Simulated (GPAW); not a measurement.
The system is ZrSeS.

```
CELL_PARAMETERS angstrom
3.75002 0.00000 0.00000
-1.87501 3.24762 0.00000
0.00000 0.00000 6.23482
ATOMIC_POSITIONS crystal
Zr 0.00000 0.00000 0.01251
Se 0.66667 0.33333 0.75338
S 0.33333 0.66667 0.23411
```

The cell comes from a database or a generator and needn't be the stable form of this composition.

| Item | Value |
| --- | --- |
| Program | GPAW 26.7.0 |
| Task | single point |
| Functional | PBEsol |
| Potentials or basis | PAW data sets generated in the run's folder for this functional |
| Cutoff | 600 eV |
| Basis | pw |
| k mesh | 8 × 8 × 5 |
| Occupations | fermi-dirac, width 0.05 eV |
| Spin | no spin polarisation |

On this cell: pressure -2.7 GPa; largest force 0.198 eV/Å; band gap on the k mesh 0.65 eV, indirect (least direct gap 1.22 eV).

The same run follows on a disturbed copy (atoms moved at random, drawn with an rms of 0.05 Å):

```xyz
3
Lattice="3.7500 0.0000 0.0000 -1.8750 3.2476 0.0000 0.0000 0.0000 6.2348" Properties=species:S:1:pos:R:3 pbc="T T T"
Zr    0.0021   -0.0685    0.0937
Se    1.8580    1.0911    4.7189
S     0.0334    2.1536    1.4401
```

Q: What does the disturbed cell give?

A: The energy moves by +3.1 meV/atom; pressure -1.6 GPa; largest force 0.265 eV/Å; band gap on the k mesh 0.67 eV, indirect (least direct gap 1.23 eV).

Forces on the atoms (eV/Å):
```
Zr   0.090  0.206 -0.080
Se   0.133 -0.134 -0.043
S   -0.223 -0.072  0.123
```

Stress tensor (GPa, compression positive):
```
-2.27  0.39 -1.07
 0.39 -2.35  0.24
-1.07  0.24 -0.08
```

Caveats: an odd mesh through Γ misses points on the zone boundary, where band edges often lie; this functional lacks dispersion, which binds the layers, so the pressure and a relaxed spacing across them are unreliable (some runs).

Of two timed runs behind this (PBEsol single point; inputs of 3 atoms), the shorter took 44 s of wall time and the longer 2.7 min, on one thread of Arm Neoverse V2. The hosts were shared with other jobs.
